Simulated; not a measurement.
A run of the program:

The input run.py:

```python
import json

import ase.io
import numpy as np
from ase.calculators.calculator import CalculationFailed, Calculator
from ase.stress import full_3x3_to_voigt_6_stress
from ase.units import GPa

import dft as az

class DftCalculator(Calculator):
    implemented_properties = ["energy", "free_energy", "forces", "stress", "magmom"]

    def calculate(self, atoms, properties, system_changes):
        super().calculate(atoms, properties, system_changes)
        structure = atoms.copy()
        structure.set_constraint()
        structure.set_momenta(None)
        structure.set_masses(None)
        outcome = (
            az.Crystal.from_ase(structure)
            .calculation()
            .basis(xc_grid=2)
            .kpoints(10, 10, 6)
            .functional("revpbe")
            .pseudopotentials(kind="paw", source="jth")
            .hubbard(projectors="ortho-atomic")
            .hubbard("Ti", "d", u_eff=1.0)
            .scf(tolerance=2e-10)
            .occupations(method="gaussian", width=0.025)
            .forces()
            .stress()
            .run(threads=2)
        )
        if not outcome.report["converged"]:
            raise CalculationFailed("SCF not converged")
        report = outcome.report
        self.results = {
            "free_energy": report["lagrangian_ev"],
            "energy": report["lagrangian_ev"],
            "forces": np.array(report["forces_ev_ang"]),
            "stress": -GPa * full_3x3_to_voigt_6_stress(report["stress_gpa"]),
            "magmom": report["magnetization_mub"],
        }

np.set_printoptions(precision=5, suppress=True, linewidth=110)
atoms = ase.io.read("Ti2O.cif")
atoms.info.pop("occupancy", None)
atoms.calc = DftCalculator()
print(f"free energy {atoms.get_potential_energy():.6f} eV")
print("forces (eV/A)", atoms.get_forces(), sep="\n")
print("stress (GPa, Voigt, tension positive)", atoms.get_stress() / GPa, sep="\n")
print(f"moment {atoms.get_magnetic_moment():.4f} muB")
```

The input Ti2O.cif:

```cif
data_Ti2O
_cell_length_a 2.91940000
_cell_length_b 2.91940000
_cell_length_c 4.71300000
_cell_angle_alpha 90.00000000
_cell_angle_beta 90.00000000
_cell_angle_gamma 120.00000000
_space_group_name_H-M_alt 'P-3m1'
_space_group_name_Hall '-P 3 2"'
_space_group_IT_number 164
loop_
_space_group_symop_operation_xyz
'x,y,z'
'-x,-y,-z'
'-y,x-y,z'
'y,-x+y,-z'
'-x+y,-x,z'
'x-y,x,-z'
'y,x,-z'
'-y,-x,z'
'x-y,-y,-z'
'-x+y,y,z'
'-x,-x+y,-z'
'x,x-y,z'
loop_
_atom_site_label
_atom_site_type_symbol
_atom_site_symmetry_multiplicity
_atom_site_Wyckoff_symbol
_atom_site_fract_x
_atom_site_fract_y
_atom_site_fract_z
_atom_site_occupancy
Ti1 Ti 2 d 0.3333333333 0.6666666667 0.7212600000 1
O1 O 1 a 0.0000000000 0.0000000000 0.0000000000 1
```

Potentials or basis: JTH PAW.

Run with:

```sh
$ python run.py
```

Hardware: 2 threads of Arm Neoverse V1, on a shared host.

Q: How long does it take, and how much memory?

A: It took 8.9 s on 2 threads of Arm Neoverse V1 (shared host), peak memory 0.83 GiB. Counts: scf iterations 10, plane waves 4031, k points 72, bands 19, engine runs 1.
